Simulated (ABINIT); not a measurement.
The system is SiO2.

```
Si O
1.0
     8.27706    0.00000    0.00000
     0.00000    4.40434    2.48102
     0.00000   -4.40434    2.48102
Si O
4 8
Direct
  0.06267 0.65976 0.33133
  0.56267 0.33133 0.65976
  0.43733 0.65976 0.33133
  0.93733 0.33133 0.65976
  0.95668 0.96807 0.53467
  0.50000 0.39658 0.39658
  0.04332 0.53467 0.96807
  0.75000 0.42639 0.73877
  0.45668 0.53467 0.96807
  0.25000 0.73877 0.42639
  0.54332 0.96807 0.53467
  0.00000 0.39658 0.39658
```

The cell comes from a database or a generator and needn't be the stable form of this composition.

- Program: ABINIT 10.8.3 (patched build)
- Task: single point
- Functional: PBE
- Potentials or basis: JTH PAW PBE v2.0
- Cutoff: 626 eV
- k mesh: 4 × 6 × 6
- Occupations: fermi-dirac, width 0.05 eV
- Spin: no spin polarisation

On this cell: pressure 2.8 GPa; largest force 0.142 eV/Å; band gap on the k mesh 5.79 eV, direct.

The same run follows on a disturbed copy (atoms moved at random, drawn with an rms of 0.05 Å):

```
Si O
1.0
     8.27706    0.00000    0.00000
     0.00000    4.40434    2.48102
     0.00000   -4.40434    2.48102
Si O
4 8
Direct
  0.06492 0.65884 0.34202
  0.56425 0.34046 0.66311
  0.44353 0.66936 0.33849
  0.93439 0.32436 0.65982
  0.96059 0.96847 0.53466
  0.50419 0.39699 0.39273
  0.04006 0.53744 0.97445
  0.74991 0.42195 0.74170
  0.45818 0.54617 0.97353
  0.24915 0.74758 0.43532
  0.54035 0.96790 0.53925
  0.00507 0.39960 0.39724
```

Task: What does the disturbed cell give?

Result: The energy moves by +29.4 meV/atom; pressure 3.6 GPa; largest force 3.692 eV/Å; band gap on the k mesh 5.62 eV, direct.

Forces in eV/Å, atoms in the order of the input:
```
Si   0.309  2.304 -0.669
Si  -1.133 -0.908 -0.639
Si  -3.071 -0.548 -1.741
Si   2.095  0.941  1.050
O   -0.654 -0.376  0.041
O    0.099 -0.211 -0.049
O   -0.192  0.011 -0.296
O   -0.012  0.200  0.238
O    0.184  0.220 -0.365
O    2.043 -0.046 -0.178
O    1.710  1.411  2.952
O   -1.377 -2.997 -0.345
```

Stress tensor (GPa, compression positive):
```
4.40 0.52 1.88
0.52 2.78 2.90
1.88 2.90 3.61
```

Caveats: the atomic spheres overlap.

A k mesh can miss the band edges.

Time and hardware: of two timed runs behind this (PBE single point; inputs of 12 atoms), the shorter took 3.4 min of wall time and the longer 8.8 min, on 4 MPI ranks of Arm Neoverse V1. Launch command: `mpirun --bind-to none -np 4 abinit run.abi > log 2>&1`. The hosts were shared with other jobs, which can slow a run.
